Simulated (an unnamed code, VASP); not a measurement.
## Two plane-wave programs on FeBiO3

```xyz
5
Lattice="2.7847 1.6078 2.2976 -2.7847 1.6078 2.2976 0.0000 -3.2155 2.2976" Properties=species:S:1:pos:R:3 pbc="T T T"
Fe    0.0000    0.0000    3.4463
Bi    0.0000    0.0000    0.0000
O    -1.3924   -0.8039    2.2976
O     1.3924   -0.8039    2.2976
O     0.0000    1.6078    2.2976
```

Measurements of this composition are mostly on another form, of space group No. 161.

Alike in both runs: task single point; functional PBE; k mesh 6 × 6 × 6; occupations gaussian, width 0.1 eV; collinear spin.

|  | VASP | unnamed code |
| --- | --- | --- |
| version | VASP 6.6.1 | unnamed code |
| potentials or method | VASP PAW PBE potentials, release 64 (Fe, Bi_d, O) | scalar-relativistic, plane waves, PAW |
| plane-wave cutoff (eV) | 520 | 420 |
| valence electrons in the cell | 41 | 49 |

|  | VASP | unnamed code | unnamed code less VASP |
| --- | --- | --- | --- |
| gap on the k mesh at the Fermi level (eV) | none | none | - |
| pressure (GPa) | -9.2 | -9.2 | -0.01 |
| largest component of the traceless stress (GPa) | 0.65 | 0.64 | -0.007 |
| net moment per atom (μB) | 0.68 | 0.69 | +0.010 |
| size of the moment on the site where the two differ most (μB) | 3.03 | 2.87 | -0.162 |

Site moments also hang on the region over which each program counts them. A gap of «none» marks a metal or a gap that the smearing closes. The two sets of potentials don't hold the same shells in valence.

Caveats: spin-orbit coupling is left out, which moves the levels of the heavy elements; a cell with one magnetic atom can't hold antiferromagnetic order, which such compounds often take; semilocal functionals often make such compounds metallic where correlation or magnetic order opens a gap, which also shifts bond lengths. With open d or f shells a metallic result of PBE can be an artefact of self-interaction; +U or a hybrid may open a gap.

Time and hardware:

|  | VASP | unnamed code |
| --- | --- | --- |
| wall time | not given | 36 s |
| run on | 1 core | 1 thread |
| processor | Intel Xeon Platinum 8488C (Sapphire Rapids) | Intel Xeon at 2.5 GHz (Skylake/Cascade Lake) |
| launch command | `mpirun -np 1 vasp_std > vasp.out` | `dft run input.yaml --threads 1 --pin off --max-ram 2560MiB --backend cpu --events-out ev --progress --plain --runs-dir out` |

Each run was timed once on a host shared with other jobs, which can slow it. A run may also have computed things that aren't shown. The unnamed code was a development build. These times show the scale of the cost.
